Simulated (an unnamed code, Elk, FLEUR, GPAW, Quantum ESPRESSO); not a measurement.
RuSi: energy against volume and a worked fit

The structure is cubic, space group Pm-3m (No. 221). Conventional cell: a = 2.916 Å, b = 2.916 Å, c = 2.916 Å, α = 90.00°, β = 90.00°, γ = 90.00°. Ru (site symmetry m-3m) has 8 Si at 2.53 Å as nearest neighbours. Around Si (site symmetry m-3m) lie 8 Ru at 2.53 Å.

The cell comes from a database or a generator and needn't be the stable form of this composition.

The cell was scaled at fixed shape and fractions and run with Elk, all-electron APW+lo, large basis; LDA, k mesh 9 × 9 × 9 on the cell of 2 atoms, fermi-dirac occupations of 0.05 eV, no spin polarisation, no spin-orbit coupling. Energies are those that the program minimises, any entropy of the smearing included. For a metal such a mesh isn't converged to the digits shown.

```csv
V (Å³/atom),energy over the lowest row (meV/atom)
11.6551,18.34
11.9031,4.14
12.1511,0.00
12.3990,5.07
12.6470,18.31
12.8950,?
13.1430,65.87
```

Question: Fit the third-order Birch-Murnaghan form, give V0, B0 and B′, and predict the energy left open.

Answer: With y = (V0/V)^(2/3), E = E0 + (9 V0 B0/16) [(y - 1)³ B′ + (y - 1)² (6 - 4y)]. Least squares through the rows shown give V0 = 12.1332 Å³/atom, E0 = 0.01 meV, B0 = 290.1 GPa (1 eV/Å³ = 160.218 GPa) and B′ = 4.42, with a largest miss of 0.04 meV. At V = 12.8950 the form with these constants gives 38.80 meV; the run gave 38.84 meV an atom. Other set-ups at this level, from all their volumes (Å³/atom, GPa): FLEUR, all-electron, FLAPW: V0 12.121, B0 291.2; GPAW, the program's PAW data sets (release 1.2.1) made for this functional: V0 12.174, B0 288.6; the unnamed code, all-electron LAPW, scalar-relativistic: V0 12.127, B0 290.7; Quantum ESPRESSO, GBRV 1.5 LDA: V0 12.125, B0 291.3.

Wall time with 2 atoms in the input: LDA equation of state in the unnamed code, 2.1 min on one thread. Time covers all that its run computed. The hosts were shared with other jobs. The unnamed code was a development build. The version of Quantum ESPRESSO was 7.5.
